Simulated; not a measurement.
## AlN with Cr replacing Al — gradients and hyperfine constants around a point defect

Defect: Cr replacing Al, neutral cell, 48 atoms; a supercell of AlN (wurtzite type, P6_3mc) built from a COD entry, with the ions relaxed around the defect (PBE).

```yaml
crystal:
  lattice:
    - [9.33900, 0.00000, 0.00000]
    - [-3.11300, 5.39187, 0.00000]
    - [0.00000, 0.00000, 9.96200]
  atoms:
    - { symbol: Cr, position: [0.11103, 0.33619, 0.99518] }
    - { symbol: Al, position: [0.11131, 0.33425, 0.50053] }
    - { symbol: Al, position: [0.11022, 0.83494, 0.00117] }
    - { symbol: Al, position: [0.11110, 0.83354, 0.49897] }
    - { symbol: Al, position: [0.44472, 0.33336, 0.00020] }
    - { symbol: Al, position: [0.44489, 0.33378, 0.49951] }
    - { symbol: Al, position: [0.44777, 0.83739, 0.00045] }
    - { symbol: Al, position: [0.44518, 0.83393, 0.49958] }
    - { symbol: Al, position: [0.77752, 0.33304, 0.00035] }
    - { symbol: Al, position: [0.77795, 0.33330, 0.49957] }
    - { symbol: Al, position: [0.77631, 0.82846, 0.00046] }
    - { symbol: Al, position: [0.77788, 0.83263, 0.49939] }
    - { symbol: Al, position: [0.22246, 0.16766, 0.24958] }
    - { symbol: Al, position: [0.22295, 0.16565, 0.74833] }
    - { symbol: Al, position: [0.22361, 0.66938, 0.24951] }
    - { symbol: Al, position: [0.22406, 0.67084, 0.74935] }
    - { symbol: Al, position: [0.55611, 0.16760, 0.25003] }
    - { symbol: Al, position: [0.55611, 0.16715, 0.75015] }
    - { symbol: Al, position: [0.55542, 0.66648, 0.24999] }
    - { symbol: Al, position: [0.55576, 0.66624, 0.75001] }
    - { symbol: Al, position: [0.88824, 0.16536, 0.24942] }
    - { symbol: Al, position: [0.88692, 0.16382, 0.74897] }
    - { symbol: Al, position: [0.88916, 0.66650, 0.25015] }
    - { symbol: Al, position: [0.88918, 0.66593, 0.74958] }
    - { symbol: N, position: [0.11118, 0.33540, 0.19204] }
    - { symbol: N, position: [0.11125, 0.33438, 0.69331] }
    - { symbol: N, position: [0.11134, 0.83448, 0.19162] }
    - { symbol: N, position: [0.11083, 0.83318, 0.68945] }
    - { symbol: N, position: [0.44445, 0.33328, 0.19108] }
    - { symbol: N, position: [0.44490, 0.33330, 0.69015] }
    - { symbol: N, position: [0.44573, 0.83496, 0.19127] }
    - { symbol: N, position: [0.44571, 0.83412, 0.69024] }
    - { symbol: N, position: [0.77818, 0.33348, 0.19111] }
    - { symbol: N, position: [0.77795, 0.33309, 0.69022] }
    - { symbol: N, position: [0.77744, 0.83186, 0.19126] }
    - { symbol: N, position: [0.77771, 0.83147, 0.68997] }
    - { symbol: N, position: [0.22223, 0.16773, 0.44101] }
    - { symbol: N, position: [0.22448, 0.16210, 0.93866] }
    - { symbol: N, position: [0.22267, 0.66710, 0.44091] }
    - { symbol: N, position: [0.22937, 0.68404, 0.93988] }
    - { symbol: N, position: [0.55587, 0.16711, 0.44066] }
    - { symbol: N, position: [0.55752, 0.16994, 0.94081] }
    - { symbol: N, position: [0.55577, 0.66679, 0.44062] }
    - { symbol: N, position: [0.55453, 0.66464, 0.94079] }
    - { symbol: N, position: [0.88938, 0.16664, 0.44097] }
    - { symbol: N, position: [0.87905, 0.15492, 0.93932] }
    - { symbol: N, position: [0.88903, 0.66630, 0.44058] }
    - { symbol: N, position: [0.88927, 0.66511, 0.94061] }
```

Atoms are numbered from 1 in the order listed; like atoms form one site, named after its first atom.

The defect sits at fractional position (0.1110, 0.3362, 0.9952).

All values are calculated (DFT, PBE, plane waves and PAW, scalar-relativistic, collinear spin, 420 eV cutoff, Γ-centred 3×4×2 k-points, Fermi–Dirac smearing 0.01 eV), not measured. Start moments as typed (μB): 3 on each Cr, none on the rest.

V_zz is the principal component of the electric field gradient with the largest magnitude, η = (V_xx − V_yy)/V_zz and C_Q = eQV_zz/h.

Moments used: Q(53Cr) = -150.0 mb; Q(14N) = 20.44 mb; Q(27Al) = 146.6 mb.

A_iso = (2μ₀/3) g_e μB g_N μN ρ_s(0)/(2S h), the Fermi-contact part, from the all-electron spin density at the nucleus; none is given for heavy atoms that carry spin.

The last gradient column comes from a run on the pure host: its own cell of 4 atoms at the same lattice, PBE, 12×12×7 k-points, ions relaxed with PBE. Small differences can come from the two k-meshes. Its pressure is 4 GPa.

Q: List the sites by distance from the defect with their parameters.

A: The cell carries 3 unpaired electrons (S = 3/2).

| site | atoms alike | distance (Å) | to the next image (Å) | V_zz (10²¹ V/m²) | η | C_Q (MHz) | V_zz (η) in the pure host | m (μB) | A_iso (MHz) |
| --- | --- | --- | --- | --- | --- | --- | --- | --- | --- |
| Cr | 1 | 0.00 | 6.23 | 7.33 | 0.74 | -26.6 | Al 0.48 (0.00) | 2.18 | 22.4 (53Cr) |
| N38 | 1 | 1.94 | 4.74 | 1.11 | 0.65 | 0.547 | -0.017 (0.00) | 0.00 | -0.9 (14N) |
| N40 | 1 | 1.95 | 4.74 | -0.91 | 0.37 | -0.448 | -0.017 (0.00) | 0.01 | 1.3 (14N) |
| N46 | 1 | 1.96 | 6.42 | -0.88 | 0.69 | -0.436 | -0.017 (0.00) | 0.01 | -0.4 (14N) |
| N25 | 1 | 1.96 | 6.52 | 1.33 | 0.30 | 0.657 | -0.017 (0.00) | -0.01 | -2.5 (14N) |
| N26 | 1 | 3.01 | 6.90 | 0.45 | 0.21 | 0.222 | -0.017 (0.00) | 0.00 | 0.1 (14N) |
| Al16 | 1 | 3.04 | 5.35 | 0.62 | 0.49 | 2.20 | 0.48 (0.00) | 0.00 | 5.2 (27Al) |
| Al22 | 1 | 3.05 | 6.91 | 0.64 | 0.50 | 2.27 | 0.48 (0.00) | 0.00 | 5.3 (27Al) |
| Al14 | 1 | 3.06 | 5.33 | 0.68 | 0.31 | 2.41 | 0.48 (0.00) | 0.00 | 6.2 (27Al) |
| Al9 | 1 | 3.11 | 5.41 | 0.56 | 0.61 | 1.98 | 0.48 (0.00) | 0.00 | 7.2 (27Al) |
| Al15 | 1 | 3.11 | 5.40 | 0.66 | 0.20 | 2.35 | 0.48 (0.00) | 0.00 | 7.7 (27Al) |
| Al21 | 1 | 3.11 | 6.94 | 0.66 | 0.29 | 2.33 | 0.48 (0.00) | 0.00 | 6.9 (27Al) |
| Al6 | 1 | 5.84 | 5.92 | 0.45 | 0.18 | 1.58 | 0.48 (0.00) | 0.00 | 0.3 (27Al) |
| N41 | 1 | 6.50 | 6.50 | -0.095 | 0.39 | -0.047 | -0.017 (0.00) | 0.00 | 0.1 (14N) |

The nearest sites are listed, then the nearest (where missing) and the farthest of each element: 14 of 48 sites, with |V_zz| up to 0.81 on the others.

Against the pure host, among the host's own atoms, the gradient tensor moves most on N25 at 1.96 Å, by 1.35 along its most changed direction (V_zz from -0.017 to 1.33); on N41, the farthest listed (6.50 Å), it moves by 0.08.

The impurity has 4 N at 1.94–1.96 Å; also 1 N at 3.01 Å.

The defect repeats with the cell of 48 atoms, so it feels its images. Al6 and N41 lie about as near to a second image as to the first, so V_zz and η there (zeros too) aren't those beside a lone defect. The centre was started off its lattice site, so that it could distort. The gap on the mesh is only 0.12 eV, so the electronic state itself may be unsound. With a gap of 0.1 eV on this mesh, small gradients can still move by 0.1 × 10²¹ V/m² or more as the k-mesh gets denser. Semilocal functionals spread defect spins too far and underestimate core polarisation. Measured constants also hold orbital terms, which on transition-metal ions can be as large as the contact part and opposite in sign.

Timing: of two timed runs behind this (inputs of 4 to 48 atoms), the shorter took 25 s of wall time and the longer 11 min, on 1 to 4 threads of Arm Neoverse N1 or Arm Neoverse V2. Launch command of the longer: `dft run input.yaml --threads 4 --pin off --max-ram 10240MiB --backend cpu --events-out ev --progress --plain --runs-dir out`. The machines were shared with other jobs. The program was a development build.
